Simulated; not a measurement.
TiAl₂, one cell by several methods

```
Ti Al
1.0
     1.95547   -6.03777    0.00000
     1.95547    6.03777    0.00000
     0.00000    0.00000    3.98894
Ti Al
2 4
Direct
  0.84334 0.15666 0.00000
  0.15666 0.84334 0.00000
  0.50000 0.50000 0.00000
  0.00000 0.00000 0.50000
  0.67235 0.32765 0.50000
  0.32765 0.67235 0.50000
```

Atom numbers follow the list: Ti1, Ti2, Al3, Al4, Al5, Al6.

The cell is the one relaxed in the Materials Project (mp-11809), not relaxed further here; entries there can be hypothetical.

Methods: DFT, r2SCAN, PAW with the program's default frozen-core files, scalar-relativistic; DFT, r2SCAN, all-electron PAW with datasets made for the crystal, scalar-relativistic; DFT, r2SCAN, all-electron LAPW, scalar-relativistic.

For PAW: a Γ-centred 8×8×7 k mesh, Fermi–Dirac smearing of 0.05 eV, cutoff 500 eV, no spin polarisation; the PAW files were made with PBE, and the program remakes their frozen cores for this functional. The crystal-made all-electron datasets (AE datasets) take a cutoff of 220 eV at this cell. LAPW targets a basis error of 0.5 meV/atom. The runs share mesh, smearing and spin set-up. Plane-wave (PAW) pressures include the program's estimate of the Pulay term.

Stress and pressure are positive in compression.

In a metal, gradients converge slowly with the k mesh: the values move by tens of per cent from one mesh to another, at times in sign, so only the comparison on one mesh counts.

Levels count from the Fermi level.

| quantity | PAW | AE datasets | LAPW |
| --- | --- | --- | --- |
| pressure (GPa) | 0.09 | 0.13 | 0.13 |
| stress xx (GPa) | 0.20 | 0.23 | 0.23 |
| stress yy (GPa) | -0.11 | -0.08 | -0.07 |
| stress zz (GPa) | 0.18 | 0.23 | 0.23 |
| force on Ti1, y (eV/Å) | -0.036 | -0.035 | -0.035 |
| force on Al5, y (eV/Å) | -0.021 | -0.023 | -0.023 |
| highest filled level at E0 (eV) | -0.821 | -0.822 | -0.822 |
| lowest empty level at E0 (eV) | 1.265 | 1.266 | 1.266 |
| highest filled level at T (eV) | -0.944 | -0.946 | -0.946 |
| lowest empty level at T (eV) | 0.101 | 0.102 | 0.102 |
| highest filled level at A0 (eV) | -0.821 | -0.822 | -0.822 |
| lowest empty level at A0 (eV) | 1.265 | 1.266 | 1.266 |
| field gradient Vzz at Al3 (10²¹ V/m²) | 2.35 | 2.49 | – |
| field gradient Vzz at Al4 (10²¹ V/m²) | 2.62 | 2.78 | – |

PAW's pressure differs from the LAPW value by -0.04 GPa.

Time and hardware: 3 timed runs behind this (inputs of 6 atoms) needed 67 s to 2.6 min of wall time each, on 2 threads of Arm Neoverse N1. Launch command: `dft run input.yaml --threads 2 --pin off --max-ram 6144MiB --backend cpu --events-out ev --progress --plain --runs-dir out`. The hosts were shared, and the program was a development build.
